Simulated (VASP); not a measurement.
The system is MgPd3.

```
Pd Mg
1.0
     3.93603    0.00000    0.00000
     0.00000    3.93603    0.00000
     0.00000    0.00000    3.93603
Pd Mg
3 1
Direct
  0.50000 0.00000 0.50000
  0.50000 0.50000 0.00000
  0.00000 0.50000 0.50000
  0.00000 0.00000 0.00000
```

The cell comes from a database or a generator and needn't be the stable form of this composition.

```yaml
Program: VASP 6.6.1
Task: single point
Functional: PBE
Potentials_or_basis: VASP PAW PBE potentials, release 64 (Pd, Mg)
Cutoff: 520 eV
k_mesh: 7 × 7 × 7
Occupations: fermi-dirac, width 0.05 eV
Spin: no spin polarisation
```

On this cell: pressure 3.3 GPa; largest force zero by symmetry; band gap on the k mesh none (metal or under the smearing width).

The same run follows on a disturbed copy (atoms moved at random, drawn with an rms of 0.05 Å):

```
Pd Mg
1.0
     3.93603    0.00000    0.00000
     0.00000    3.93603    0.00000
     0.00000    0.00000    3.93603
Pd Mg
3 1
Direct
  0.50255 0.99951 0.51558
  0.49992 0.50932 0.01409
  0.99367 0.50898 0.49832
  0.99864 0.00810 0.99616
```

Question: What changes?

Answer: The energy (extrapolated to zero smearing) moves by +6.9 meV/atom; pressure 3.5 GPa; largest force 0.466 eV/Å; band gap on the k mesh none (metal or under the smearing width).

Forces on the atoms (eV/Å):
```
Pd  -0.209  0.350 -0.225
Pd  -0.136 -0.198 -0.242
Pd   0.281 -0.189  0.264
Mg   0.065  0.037  0.203
```

Stress tensor (GPa, compression positive):
```
 3.69 -0.09  0.14
-0.09  3.40  0.01
 0.14  0.01  3.55
```

Of two timed runs behind this (PBE single point; inputs of 4 atoms), the shorter needed 50 s of wall time and the longer 5.4 min, on one MPI rank of Intel Xeon Platinum 8375C (Ice Lake). Launch command: `mpirun -np 1 vasp_std > vasp.out`. The hosts were shared with other jobs.
